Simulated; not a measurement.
# NbC (Niobocarbide) (Fm-3m): further runs

One crystal, NbC (Niobocarbide), is run at these levels: PBE; tasks: single point.

All numbers are computed with an electronic-structure code; they aren't measurements. Logs are shortened: lines on timing, memory, paths and dates and some standing lists are left out, and cuts for length are marked.

## Step 1: The crystal as given

It takes space group Fm-3m (No. 225, cubic). Conventional cell: a = 4.469 Å, b = 4.469 Å, c = 4.469 Å, α = 90.00°, β = 90.00°, γ = 90.00°. Around Nb (site symmetry m-3m) lie 6 C at 2.23 Å. Around C (site symmetry m-3m) lie 6 Nb at 2.23 Å.

## Step 2: Single point, PBE

File input.yaml:

```yaml
crystal:
  lattice:
    - [0.0, 2.23455, 2.23455]
    - [2.23455, 0.0, 2.23455]
    - [2.23455, 2.23455, 0.0]
  atoms:
    - { symbol: Nb, position: [0.0, 0.0, 0.0] }
    - { symbol: C, position: [0.5, 0.5, 0.5] }
hamiltonian:
  xc: pbe
  pseudopotentials: { kind: paw }
kpoints:
  mp_grid: { grid: [10, 10, 10] }
scf:
  occupations: { method: gaussian, width: 0.017 }
output:
  forces: true
  stress: true
  eigenvalues: true
```

Potentials or basis: built-in PAW.

The run is started by

```bash
$ dft run input.yaml --threads 2 --pin off --max-ram 5632MiB --backend cpu --events-out ev --progress --plain --runs-dir out
```

The log of the run:

```text
Warning: RAYON_NUM_THREADS=2 ignored (pool sized by the plan → 2); use --threads N
Engine: dft, x86_64-unknown-linux-gnu
Pseudopotentials: kind: paw
Pseudopotential: Nb, paw, valence charge 13, recommended cutoff 420 eV (normal), Nb.paw
Pseudopotential: C, paw, valence charge 4, recommended cutoff 420 eV (normal), C.paw
Functional definition: PBE
  parameter kappa = 0.804
  parameter beta = 0.06672455060314922
  exchange = pbe_x(kappa = kappa, mu = beta*pi^2/3)
  correlation = pbe_c(beta = beta)
Crystal: 2 atoms, lattice volume = 22.315 Å³
Basis set: ecut = 420 eV, 411 PW (Γ), exchange–correlation on 48×48×48 points (8 copies of the dense FFT grid, shifted against one another)
Bands: 13, of which v1, the nominal top of the filled ones, is band 9 counted from 1 (8 counted from 0)
Symmetry: 48 space group operations
Space group: Fm-3m (ITA 225), of the structure as read, at distance tolerance 2.8e-5 Å
k-points: 47 of 1000
Non-local potential: Nb, projectors of the file, l = 0: 3, l = 1: 2, l = 2: 2, l = 3: 1
Non-local potential: C, projectors of the file, l = 0: 2, l = 1: 2, l = 2: 1
PAW form: soft (Blöchl's): semilocal exchange-correlation on the pseudo side does not see the compensation charge
PAW one-centre angular grid: Nb, 590 points (default); XC on 64 Gauss nodes
PAW one-centre angular grid: C, 110 points (default); XC on 64 Gauss nodes
Initial density: superposition of atomic densities (neutral atoms: chi_scale 0, normalization atom), corrected by the library's trained network
Initial wavefunctions: pseudopotential atomic-orbital guess
Functional: x = pbe(κ = 0.804, μ = 0.2195149727645171), c = pbe(β = 0.06672455060314922)
SCF iter   1: F=—  HF=-4804.325314 eV  |F-HF|=—  |Δ(HF+E_count)|=         —  Δρ=4.59e-3  dr2=5.90e-3  ethr=1.77e-3  ⟨swp⟩=5.9  Hψ=3323  notcnv=0
preconditioner: auto → none  [insulator: Δε(μ)=0.313 eV  Ē_g=9.395 eV  σ=0.017 eV  W_gap=0.88  n_scr=8 (ndim 8)  ℏωp=23.6 eV  f_vac=0.000  D(μ)=1.70/eV (n_scr^D=14)  ε∞_Penn≈7.3]
SCF iter   2: F=—  HF=-4804.324224 eV  |F-HF|=—  |Δ(HF+E_count)|=   1.09e-3  Δρ=2.09e-3  dr2=1.18e-3  ethr=3.47e-5  ⟨swp⟩=2.2  Hψ=1173  notcnv=0  defer=22
SCF iter   3: F=—  HF=-4804.324009 eV  |F-HF|=—  |Δ(HF+E_count)|=   2.15e-4  Δρ=1.54e-4  dr2=4.20e-6  ethr=6.96e-6  ⟨swp⟩=2.0  Hψ=875  notcnv=0  defer=22
SCF iter   4: F=—  HF=-4804.324008 eV  |F-HF|=—  |Δ(HF+E_count)|=   4.91e-7  Δρ=4.06e-5  dr2=2.51e-7  ethr=2.47e-8  ⟨swp⟩=2.2  Hψ=939  notcnv=0  defer=22
iter 5 did not close the SCF: its close was put off for the readings that it lacked (scf_convergence_deferred on its scf_iter line)
SCF iter   5: F=-4804.324008 eV  HF=-4804.324008 eV  |F-HF|=7.16e-9  |Δ(HF+E_count)|=   7.95e-8  Δρ=1.12e-5  dr2=1.05e-8  ethr=1.47e-9  ⟨swp⟩=2.0  Hψ=935  notcnv=0  defer=22
SCF iter   6: F=-4804.324008 eV  HF=-4804.324008 eV  |F-HF|=4.65e-10  |Δ(HF+E_count)|=   1.04e-8  Δρ=2.08e-6  dr2=6.92e-10  ethr=6.17e-11  ⟨swp⟩=3.3  Hψ=2129  notcnv=0
SCF 1 converged in 6 iterations: F = -4804.324008 eV  dr2 = 6.92e-10
SCF converged after 6 iterations
Free energy (F): -4804.324008 eV
Harris-Foulkes:  -4804.324008 eV  (|F-HF|=4.65e-10)
Internal energy: -4804.323771 eV  (E = F + TS)
E sigma→0 (E₀):  -4804.323890 eV
Entropy (-TS):   -0.000238 eV (-0.119 meV/atom)
Fermi energy:    18.639176 eV
--- Per-component energies (eV) ---
  E_band       = -32.831598
  E_kinetic    = 484.751983
  E_local      = -700.306434  (includes V_loc(G=0)·N_el)
  E_nonlocal   = 143.776798
  E_hartree    = 213.106539
  E_xc         = -225.269249
  E_vxc        = -274.789820  (∫ρ·V_xc dr)
  E_paw        = -3171.333763  (= ΣΔE_a)
  E_vpaw       = -112.477589  (= ΣTr[D̂ρ^β])
  E_aug_tail   = 0.000013  (compensation charges beyond the density's cutoff)
  E_ewald      = -1549.049658
  E_smearing   = -0.000238  (= −TS)
  E_closure    = 0.000000  (closes the sum)
  Σ components = -4804.324008   (vs F -4804.324008, Δ=0.00e0)
--- Forces (eV/Å), atoms counted from 1 ---
  atom   1  Nb    -0.00000000     0.00000000     0.00000000
  atom   2  C      0.00000000    -0.00000000     0.00000000
  max |Σ_I F_I| component: 1.58e-30 eV/Å
--- Stress (GPa, compression-positive) ---
        3.166457       0.000000       0.000000
        0.000000       3.166457      -0.000000
       -0.000000       0.000000       3.166457
  P = ⅓ Tr σ = 3.1665 GPa (31.665 kbar)
--- Band table (eV; the first three rows and the last of 47) ---
  k-point 0: bands = ["-36.9342", "-12.6547", "-12.6547", "-12.6547", "5.3665", "17.4905", "17.4905", "17.4905", "18.5784", "18.5784", "18.5784", "19.1549", "19.1549"]
  k-point 1: bands = ["-36.9240", "-12.7402", "-12.6626", "-12.6626", "5.6176", "16.5163", "16.8765", "16.8765", "17.9855", "17.9855", "19.0782", "20.8598", "20.8598"]
  k-point 2: bands = ["-36.8973", "-12.9586", "-12.6833", "-12.6833", "6.3144", "14.9378", "15.5414", "15.5414", "18.5806", "18.5806", "19.6426", "23.0190", "23.0190"]
  k-point 46: bands = ["-36.7909", "-13.2400", "-13.1009", "-12.9569", "7.4144", "14.3761", "14.4131", "14.5270", "19.5638", "21.0265", "22.0415", "23.5585", "24.5386"]
```

Wall time 0.29 s (2 threads of AMD EPYC 9R45 (Zen 5), shared host); peak memory 0.34 GiB.

What came out:

```
Free energy            : -4804.3240 eV
Pressure               : 3.2 GPa
Band gap on the k mesh : none (metal or under the smearing width)
```

## Step 3: Single point, PBE

Changes to input.yaml since step 2:

```diff
@@ -14,3 +14,3 @@
 scf:
-  occupations: { method: gaussian, width: 0.017 }
+  occupations: { method: gaussian, width: 0.018 }
 output:
```

Potentials or basis: built-in PAW.

The run is started by

```bash
$ dft run input.yaml --threads 2 --pin off --max-ram 5632MiB --backend cpu --events-out ev --progress --plain --runs-dir out
```

Run time: 0.27 s. Hardware: 2 threads of AMD EPYC 9R45 (Zen 5), shared host; peak memory 0.34 GiB.

The run converged. Its results:

| Item | Value |
| --- | --- |
| Free energy | -4804.3240 eV |
| Pressure | 3.2 GPa |
| Band gap on the k mesh | none (metal or under the smearing width) |

Levels at points of the mesh, in eV from the Fermi level:
```csv
k point,band 5,band 6,band 7,band 8,band 9,band 10,band 11,band 12,band 13
"(0.00, 0.00, 0.00)",-13.27,-1.15,-1.15,-1.15,-0.06,-0.06,-0.06,0.51,0.51
"(0.00, 0.00, -0.50)",-9.61,-7.39,-4.96,-4.96,2.30,2.30,3.73,5.94,9.08
"(0.00, -0.50, -0.50)",-11.94,-4.02,-3.69,-1.15,-1.15,2.15,3.39,3.39,6.63
```

## Step 4: Single point, PBE

Changes to input.yaml since step 3:

```diff
@@ -14,3 +14,3 @@
 scf:
-  occupations: { method: gaussian, width: 0.018 }
+  occupations: { method: gaussian, width: 0.019 }
 output:
@@ -19 +19,5 @@
   eigenvalues: true
+  write_density: true
+  write_potential: true
+  elf: true
+  volumetric_format: npy
```

The run is started by

```bash
$ dft run input.yaml --threads 2 --pin off --max-ram 5632MiB --backend cpu --events-out ev --progress --plain --runs-dir out
```

Run time: 0.34 s. Hardware: 2 threads of AMD EPYC 9R45 (Zen 5), shared host; peak memory 0.32 GiB.

Results (log left out):

```
Free energy            : -4804.3240 eV
Pressure               : 3.2 GPa
Band gap on the k mesh : none (metal or under the smearing width)
```

Levels at points of the mesh, in eV from the Fermi level:
| k point | band 5 | band 6 | band 7 | band 8 | band 9 | band 10 | band 11 | band 12 | band 13 |
| --- | --- | --- | --- | --- | --- | --- | --- | --- | --- |
| (0.00, 0.00, 0.00) | -13.27 | -1.15 | -1.15 | -1.15 | -0.06 | -0.06 | -0.06 | 0.51 | 0.51 |
| (0.00, 0.00, -0.50) | -9.61 | -7.39 | -4.97 | -4.97 | 2.30 | 2.30 | 3.73 | 5.94 | 9.08 |
| (0.00, -0.50, -0.50) | -11.94 | -4.02 | -3.69 | -1.15 | -1.15 | 2.15 | 3.39 | 3.39 | 6.63 |

## Step 5: Single point, PBE

Changes to input.yaml since step 4:

```diff
@@ -14,3 +14,3 @@
 scf:
-  occupations: { method: gaussian, width: 0.019 }
+  occupations: { method: gaussian, width: 0.02 }
 output:
@@ -19,5 +19 @@
   eigenvalues: true
-  write_density: true
-  write_potential: true
-  elf: true
-  volumetric_format: npy
```

Potentials or basis: built-in PAW.

The run is started by

```bash
$ dft run input.yaml --threads 2 --pin off --max-ram 5632MiB --backend cpu --events-out ev --progress --plain --runs-dir out
```

The log of the run:

```text
Warning: RAYON_NUM_THREADS=2 ignored (pool sized by the plan → 2); use --threads N
[... 9 set-up lines as earlier in the session ...]
Crystal: 2 atoms, lattice volume = 22.315 Å³
Basis set: ecut = 420 eV, 411 PW (Γ), exchange–correlation on 48×48×48 points (8 copies of the dense FFT grid, shifted against one another)
Bands: 13, of which v1, the nominal top of the filled ones, is band 9 counted from 1 (8 counted from 0)
[... 2 set-up lines as earlier in the session ...]
k-points: 47 of 1000
[... 25 lines left out ...]
--- Per-component energies (eV) ---
  E_band       = -32.831678
  E_kinetic    = 484.752029
  E_local      = -700.306563  (includes V_loc(G=0)·N_el)
  E_nonlocal   = 143.776831
  E_hartree    = 213.106613
  E_xc         = -225.269253
  E_vxc        = -274.789825  (∫ρ·V_xc dr)
  E_paw        = -3171.333783  (= ΣΔE_a)
  E_vpaw       = -112.477607  (= ΣTr[D̂ρ^β])
  E_aug_tail   = 0.000013  (compensation charges beyond the density's cutoff)
  E_ewald      = -1549.049658
  E_smearing   = -0.000279  (= −TS)
  E_closure    = 0.000000  (closes the sum)
  Σ components = -4804.324050   (vs F -4804.324050, Δ=0.00e0)
--- Forces (eV/Å), atoms counted from 1 ---
  atom   1  Nb    -0.00000000    -0.00000000    -0.00000000
  atom   2  C      0.00000000    -0.00000000    -0.00000000
  max |Σ_I F_I| component: 1.77e-30 eV/Å
--- Stress (GPa, compression-positive) ---
        3.166434      -0.000000       0.000000
       -0.000000       3.166434      -0.000000
       -0.000000      -0.000000       3.166434
  P = ⅓ Tr σ = 3.1664 GPa (31.664 kbar)
--- Band table (eV; the first three rows and the last of 47) ---
  k-point 0: bands = ["-36.9342", "-12.6547", "-12.6547", "-12.6547", "5.3665", "17.4905", "17.4905", "17.4905", "18.5784", "18.5784", "18.5784", "19.1549", "19.1549"]
  k-point 1: bands = ["-36.9240", "-12.7402", "-12.6626", "-12.6626", "5.6176", "16.5163", "16.8765", "16.8765", "17.9855", "17.9855", "19.0782", "20.8598", "20.8598"]
  k-point 2: bands = ["-36.8973", "-12.9586", "-12.6833", "-12.6833", "6.3144", "14.9378", "15.5413", "15.5413", "18.5806", "18.5806", "19.6426", "23.0190", "23.0190"]
  k-point 46: bands = ["-36.7909", "-13.2400", "-13.1009", "-12.9569", "7.4144", "14.3761", "14.4131", "14.5270", "19.5638", "21.0265", "22.0415", "23.5584", "24.5386"]
```

Wall time 0.27 s (2 threads of AMD EPYC 9R45 (Zen 5), shared host); peak memory 0.33 GiB.

Results:

```
Free energy            : -4804.3241 eV
Pressure               : 3.2 GPa
Band gap on the k mesh : none (metal or under the smearing width)
```

## Step 6: Overview

```csv
smearing,gap on the mesh (eV),pressure (GPa)
gaussian 0.017 eV,none,3.2
gaussian 0.018 eV,none,3.2
gaussian 0.019 eV,none,3.2
gaussian 0.02 eV,none,3.2
```

Alike in all rows: task single point; level PBE; potentials or basis built-in PAW; no spin polarisation; cell as given; k mesh 10 × 10 × 10; cutoff (eV) 420.

Every run on the cell as given and a fine mesh finds a metal.

Absolute energies hang on the potentials; compare differences alone.
